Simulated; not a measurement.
Input of a run:

The input input.yaml:

```yaml
crystal:
  lattice:
    - [0.0, 2.731, 2.731]
    - [2.731, 0.0, 2.731]
    - [2.731, 2.731, 0.0]
  atoms:
    - { symbol: Ca, position: [0.0, 0.0, 0.0] }
    - { symbol: F, position: [0.75, 0.75, 0.75] }
    - { symbol: F, position: [0.25, 0.25, 0.25] }
hamiltonian:
  xc: pbesol
  pseudopotentials: { kind: paw }
kpoints:
  mp_grid: { grid: [8, 8, 8] }
scf:
  occupations: { method: fermi_dirac, width: 0.05 }
output:
  forces: true
  stress: true
relax:
  f_tol: 0.01
  max_steps: 40
  cell: { stress_tol: 0.05 }
```

Potentials or basis: built-in PAW.

The run is started by

```bash
$ dft run input.yaml --threads 2 --pin off --max-ram 5632MiB --backend cpu --events-out ev --progress --plain --runs-dir out
```

Problem. What does it give for the space group after relaxing (to 0.05 Å)?

Solution. Fm-3m (No. 225).

Problem. What does it give for the band gap on the k mesh?

Solution. 7.25 eV.

Problem. Predict the relaxed volume.

Solution. 13.27 Å³/atom.

Final structure:
```yaml
crystal:
  lattice:
    - [0.00000, 2.71038, 2.71038]
    - [2.71038, 0.00000, 2.71038]
    - [2.71038, 2.71038, 0.00000]
  atoms:
    - { symbol: Ca, position: [0.00000, 0.00000, 0.00000] }
    - { symbol: F, position: [0.75000, 0.75000, 0.75000] }
    - { symbol: F, position: [0.25000, 0.25000, 0.25000] }
```

Caveat: the plane-wave basis is chosen anew once the cell has moved, so the energies of steps on either side of that aren't comparable; the pressure holds a Pulay correction of +0.6 GPa for the finite cutoff; the PAW data sets come from PBE, with cores solved anew for the run's functional, which leaves a small shift of forces and pressure. A k mesh can miss the band edges.

Timing: the PBEsol cell relaxation behind this (3 atoms in its input) took 3.5 s of wall time on 2 threads of Arm Neoverse V1, with a peak memory of 0.29 GiB. The host was shared, so the time is rough. The program was a development build.
